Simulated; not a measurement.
What does the program print for the nuclei with this input?

The cell is a Materials Project structure (computed, not necessarily an observed phase).

```yaml
crystal:
  lattice:
    - [8.129407, 0.0, 0.0]
    - [0.0, 6.439578, 0.0]
    - [0.0, 0.0, 8.509803]
  atoms:
    - { symbol: Cs, position: [0.680526, 0.25, 0.395238] }
    - { symbol: Cs, position: [0.180526, 0.25, 0.104762] }
    - { symbol: Cs, position: [0.319474, 0.75, 0.604762] }
    - { symbol: Cs, position: [0.819474, 0.75, 0.895238] }
    - { symbol: C, position: [0.67349, 0.25, 0.94112] }
    - { symbol: C, position: [0.82651, 0.75, 0.44112] }
    - { symbol: C, position: [0.17349, 0.25, 0.55888] }
    - { symbol: C, position: [0.32651, 0.75, 0.05888] }
    - { symbol: S, position: [0.975909, 0.75, 0.312556] }
    - { symbol: S, position: [0.524091, 0.25, 0.812556] }
    - { symbol: S, position: [0.024091, 0.25, 0.687444] }
    - { symbol: S, position: [0.475909, 0.75, 0.187444] }
    - { symbol: "N", position: [0.284957, 0.25, 0.467819] }
    - { symbol: "N", position: [0.715043, 0.75, 0.532181] }
    - { symbol: "N", position: [0.784957, 0.25, 0.032181] }
    - { symbol: "N", position: [0.215043, 0.75, 0.967819] }
kpoints:
  mp_grid: { grid: [4, 5, 4] }
scf:
  occupations: { method: fermi_dirac, width: 0.02 }
hamiltonian:
  xc: pbe
  pseudopotentials: { kind: paw }
output:
  forces: true
  stress: true
  populations: true
  efg:
    quadrupole_moments_barn: { Cs: -0.00343, S: -0.0694, "N": 0.02044 }
    contact_densities: true
```

```sh
dft run input.yaml --threads 1 --pin off --max-ram 2560MiB --backend cpu --events-out ev --progress --plain --runs-dir out
```

Of the output, the block on the nuclei alone is shown; the set-up, the SCF iterations, energies, forces and stress are cut. One atom of each set with nearly equal values is shown.

```
--- PAW observables at the nuclei: V_zz in 10²¹ V/m², potentials from the cell's mean, atoms counted from 1 ---
  atom   1  Cs V_zz =    -3.198188   η = 0.0700   by run symmetry: allowed   C_q = +0.2652 MHz
            electrostatic potential = -9371.181443 V   contact ρ = 1900600.332547 e/Å³
  atom   5  C  V_zz =    -2.967799   η = 0.0051   by run symmetry: allowed
            electrostatic potential = -410.176497 V   contact ρ = 869.446998 e/Å³
  atom   9  S  V_zz =   +21.187156   η = 0.0491   by run symmetry: allowed   C_q = -35.5538 MHz
            electrostatic potential = -1629.701751 V   contact ρ = 19767.642806 e/Å³
  atom  13  N  V_zz =    -4.341335   η = 0.0645   by run symmetry: allowed   C_q = -2.1456 MHz
            electrostatic potential = -510.697648 V   contact ρ = 1417.349444 e/Å³
```

The run took 2.2 min of wall time (2.2 min of CPU time) and 0.99 GiB at its peak, on 1 thread of Arm Neoverse N1 (aarch64; 8 cores open to the job, memory cap 2.5 GiB, no GPU), a shared host with a load of 0.3 a core.

The largest force is 0.5 eV/Å, so the atoms aren't at the calculated equilibrium and relaxing them would move these values. Without spin–orbit coupling (the program notes it for Cs) the gradients can shift by some per cent, and by up to a factor of two, as the program warns.
